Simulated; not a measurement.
Runs of the program on SrFeO3. The structure is cubic, space group Pm-3m (No. 221). Conventional cell: a = 3.829 Å, b = 3.829 Å, c = 3.829 Å, α = 90.00°, β = 90.00°, γ = 90.00°. Sr (site symmetry m-3m) is surrounded by 12 O at 2.71 Å. Around Fe (site symmetry m-3m) lie 6 O at 1.91 Å. Around O (site symmetry 4/mmm) lie 2 Fe at 1.91 Å. The cell is a database's computed one.

```csv
task,level,spin,cell,cutoff (eV),points for each segment of the path,gap on the mesh (eV),pressure (GPa),moment (μB),relaxed volume (Å³/atom)
band structure,PBEsol,"non-collinear, ferromagnetic start, SOC",as given,420,14,none,-6.2,3.33,-
relaxation of cell and atoms,r2SCAN,"collinear, ferromagnetic start",relaxed,500,-,none,0.0,3.90,11.21
band structure,r2SCAN,"collinear, ferromagnetic start",as given,500,14,none,-0.2,3.90,-
relaxation of cell and atoms,LDA,"collinear, ferromagnetic start",relaxed,420,-,none,0.0,3.00,10.37
band structure,LDA,"collinear, ferromagnetic start",as given,420,14,none,(b),(a),-
```

Alike in all rows: potentials or basis built-in PAW; k mesh 7 × 7 × 7; smearing fermi-dirac 0.05 eV.

Fill in the values left out.

(a) 3.23; (b) -12.7.

Caveats: a cell with one magnetic atom can't hold antiferromagnetic order, which such compounds often take; semilocal functionals often make such compounds metallic where correlation or magnetic order opens a gap, which also shifts bond lengths; the PAW data sets come from PBE, with cores solved anew for the run's functional, which leaves a small shift of forces and pressure; the magnetic or orbital state may not be the lowest (some runs); the plane-wave basis is chosen anew once the cell has moved, so the energies of steps on either side of that aren't comparable (some runs); the thresholds are loose for stress (some runs).

A k mesh can miss the band edges, and rows without SOC leave out spin-orbit coupling on Sr.

A gap of «none» marks a metal or a gap under the smearing width.

Wall times with 5 atoms in the input: r2SCAN band structure, 11 s on 2 threads; LDA band structure, 17 s on one thread; LDA cell relaxation, 17 s on 2 threads; r2SCAN cell relaxation, 41 s on one thread; PBEsol band structure with spin-orbit coupling, 81 s on 2 threads. They ran on various AMD EPYC and Intel Xeon processors. Launch command of the longest: `dft run input.yaml --threads 2 --pin off --max-ram 5632MiB --backend cpu --events-out ev --progress --plain --runs-dir out`. Each time covers all that its run computed. The hosts were shared with other jobs. The program was a development build.
